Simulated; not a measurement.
Gradients around a point defect in BP with Be replacing B

Defect: Be replacing B, cell charge -1, 54 atoms; a supercell of BP (zinc blende type, F-43m) built from a COD entry, with all atoms left at the host's positions.

```xyz
54
Lattice="0.0000 6.8070 6.8070 6.8070 0.0000 6.8070 6.8070 6.8070 0.0000" Properties=species:S:1:pos:R:3 pbc="T T T"
Be    0.0000    0.0000    0.0000
B     2.2690    2.2690    0.0000
B     4.5380    4.5380    0.0000
B     2.2690    0.0000    2.2690
B     4.5380    2.2690    2.2690
B     6.8070    4.5380    2.2690
B     4.5380    0.0000    4.5380
B     6.8070    2.2690    4.5380
B     9.0760    4.5380    4.5380
B     0.0000    2.2690    2.2690
B     2.2690    4.5380    2.2690
B     4.5380    6.8070    2.2690
B     2.2690    2.2690    4.5380
B     4.5380    4.5380    4.5380
B     6.8070    6.8070    4.5380
B     4.5380    2.2690    6.8070
B     6.8070    4.5380    6.8070
B     9.0760    6.8070    6.8070
B     0.0000    4.5380    4.5380
B     2.2690    6.8070    4.5380
B     4.5380    9.0760    4.5380
B     2.2690    4.5380    6.8070
B     4.5380    6.8070    6.8070
B     6.8070    9.0760    6.8070
B     4.5380    4.5380    9.0760
B     6.8070    6.8070    9.0760
B     9.0760    9.0760    9.0760
P     1.1345    1.1345    1.1345
P     3.4035    3.4035    1.1345
P     5.6725    5.6725    1.1345
P     3.4035    1.1345    3.4035
P     5.6725    3.4035    3.4035
P     7.9415    5.6725    3.4035
P     5.6725    1.1345    5.6725
P     7.9415    3.4035    5.6725
P    10.2105    5.6725    5.6725
P     1.1345    3.4035    3.4035
P     3.4035    5.6725    3.4035
P     5.6725    7.9415    3.4035
P     3.4035    3.4035    5.6725
P     5.6725    5.6725    5.6725
P     7.9415    7.9415    5.6725
P     5.6725    3.4035    7.9415
P     7.9415    5.6725    7.9415
P    10.2105    7.9415    7.9415
P     1.1345    5.6725    5.6725
P     3.4035    7.9415    5.6725
P     5.6725   10.2105    5.6725
P     3.4035    5.6725    7.9415
P     5.6725    7.9415    7.9415
P     7.9415   10.2105    7.9415
P     5.6725    5.6725   10.2105
P     7.9415    7.9415   10.2105
P    10.2105   10.2105   10.2105
```

Atom numbers follow the list; atoms alike are taken as one site, whose name carries the number of the first.

The defect sits at fractional position (0.0000, 0.0000, 0.0000).

Computed with an electronic-structure code: DFT, PBE, plane waves and PAW, scalar-relativistic, 420 eV cutoff, Γ-centred 3×3×3 k-points, Fermi–Dirac smearing 0.01 eV, cell charge -1.

V_zz is the principal component of the electric field gradient with the largest magnitude, η = (V_xx − V_yy)/V_zz and C_Q = eQV_zz/h.

Moments used: Q(9Be) = 52.88 mb; Q(11B) = 40.59 mb. A dash for C_Q marks nuclei without such a moment.

Task: List the sites by distance from the defect with their parameters.

Result: The run is not spin-polarised.

```csv
site,atoms alike,distance (Å),V_zz (10²¹ V/m²),η,C_Q (MHz)
Be,1,0.00,0.00,–,0
P28,4,1.97,-7.13,0.00,–
B2,12,3.21,-0.19,0.36,-0.182
P33,12,3.76,0.38,0.60,–
B15,6,4.54,0.024,0.77,0.024
P29,6,4.95,-0.59,0.99,–
B5,8,5.56,0.048,0.00,0.047
P41,4,5.90,-0.11,0.00,–
P54,1,5.90,0.00,–,–
```

In the pure host every site is cubic and has no gradient, so all of these come from the defect and its images; values under about 0.05 can also be numerical noise.

The impurity has 4 P at 1.97 Å.

The defect repeats with the cell of 54 atoms, so it feels its images. P29, B5, P41 and P54 lie about as near to a second image as to the first, so V_zz and η there (zeros too) aren't those beside a lone defect. A uniform background compensates the cell's charge. The neighbours have not yet relaxed around the defect (largest force 1.2 eV/Å), and relaxing can change the values around it severalfold. Where η is near 1 the sign of V_zz means little.

Timing: the run behind this (54 atoms in its input) took 82 s of wall time on one thread of Arm Neoverse V1, with a peak memory of 1.1 GiB. Launch command: `dft run input.yaml --threads 1 --pin off --max-ram 3072MiB --backend cpu --events-out ev --progress --plain --runs-dir out`. The machine was shared with other jobs. The program was a development build.
